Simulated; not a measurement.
The cell comes from COD entry 9008773, which wasn't checked; take it as a given geometry.

A run on YbSb: DFT, PBE, all-electron LAPW, scalar-relativistic. The input:

```yaml
crystal:
  lattice:
    - [0.0, 2.961, 2.961]
    - [2.961, 0.0, 2.961]
    - [2.961, 2.961, 0.0]
  atoms:
    - { symbol: Yb, position: [0.0, 0.0, 0.0] }
    - { symbol: Sb, position: [0.5, 0.5, 0.5] }
kpoints:
  mp_grid: { grid: [11, 11, 11] }
scf:
  occupations: { method: fermi_dirac, width: 0.05 }
hamiltonian:
  xc: pbe
  pseudopotentials:
    kind: all_electron
    lapw: { basis_error: 0.0005, muffin_tin_radii: { Sb: 1.658, Yb: 1.658 } }
output:
  forces: true
  stress: true
  eigenvalues: true
```

Task: Did this run give a result to trust?

Result: No. The program refused the input. The typed spheres overlap: twice 1.658 Å exceeds the shortest distance, 2.961 Å; smaller radii, or none typed, cure it. It says:
```
Error: `kind: all_electron` solves this crystal on LAPW (the input types lapw, or this build lists no dataset of some species for it), and no LAPW basis is found for it: the given muffin-tin radii of Sb and Yb, or the smallest supported ones, add up to 3.316 Å, and 2.961 Å are free between these atoms; give smaller radii, or leave one out; where each species has a listed dataset, leave lapw and dirac_shells out and run without spin–orbit coupling, or set another kind (and leave the keys of all_electron out)
```
 The same cell converged in the base run, which differs by not having this change: all sphere radii typed as 1.658 A.
